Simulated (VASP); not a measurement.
Write the native input for VASP 6.6.1 that does the following.

| Property | Result |
| --- | --- |
| Task | relaxation of cell and atoms |
| Functional | BLYP |
| Dispersion | D3 |
| Potentials or basis | VASP PAW PBE potentials, release 64 (Se, Li_sv) |
| Cutoff | 600 eV |
| k mesh | 8 × 8 × 8 |
| Occupations | fermi-dirac, width 0.05 eV |
| Spin | no spin polarisation |
| Further INCAR settings | ALGO = Normal; EDIFF = 1e-07; IBRION = 2; EDIFFG = -0.005; NSW = 60; ISIF = 3 |

The structure of Li2Se lies in POSCAR:

```
Li2Se
1.0
    0.0000000000      3.0025000000      3.0025000000
    3.0025000000      0.0000000000      3.0025000000
    3.0025000000      3.0025000000      0.0000000000
Se Li
1 2
Direct
    0.0000000000      0.0000000000      0.0000000000
    0.7500000000      0.7500000000      0.7500000000
    0.2500000000      0.2500000000      0.2500000000
```

One way to write it, as run:

INCAR

```
SYSTEM = Li2Se
PREC = Accurate
ENCUT = 600
EDIFF = 1E-7
ISMEAR = -1
SIGMA = 0.05
LREAL = .False.
LASPH = .True.
NELM = 100
ALGO = Normal
ISIF = 3
LWAVE = .False.
LCHARG = .False.
GGA = B5
ALDAX = 1.0
AGGAX = 1.0
AGGAC = 1.0
ALDAC = 0.0
IVDW = 11
VDW_S6 = 1.0
VDW_S8 = 1.682
VDW_SR = 1.094
VDW_SR8 = 1.0
IBRION = 2
NSW = 60
EDIFFG = -0.005
```

KPOINTS

```
regular mesh
0
Gamma
  8 8 8
  0 0 0
```

Potentials or basis: VASP PAW PBE potentials, release 64 (Se, Li_sv).

Run with:

```console
$ cat potpaw_PBE.64/Se/POTCAR potpaw_PBE.64/Li_sv/POTCAR > POTCAR
$ mpirun -np 1 vasp_std > vasp.out
```

It gave:

* Relaxed volume: 16.54 Å³/atom
* Relaxed cell: a = 4.125 Å, b = 4.125 Å, c = 4.125 Å, α = 60.00°, β = 60.00°, γ = 60.00°
* Space group after relaxing (to 0.05 Å): Fm-3m (No. 225)
* Energy gained by relaxing: 14.5 meV/atom
* Ionic steps: 3
* Pressure after relaxing: 0.0 GPa
* Band gap on the k mesh: 3.16 eV, indirect (least direct gap 4.03 eV)
* Dispersion energy per atom: -0.386 eV

Caveat: the cutoff is under 1.25 times the usual one of these potentials, so pressure, stress and relaxed cells hold a basis-set (Pulay) error; the PAW data sets were made with another functional, which shifts forces and pressure a little.

It took 65 s on 1 thread of Intel(R) Xeon(R) Platinum 8488C (Sapphire Rapids) (shared host), peak memory 0.23 GiB.
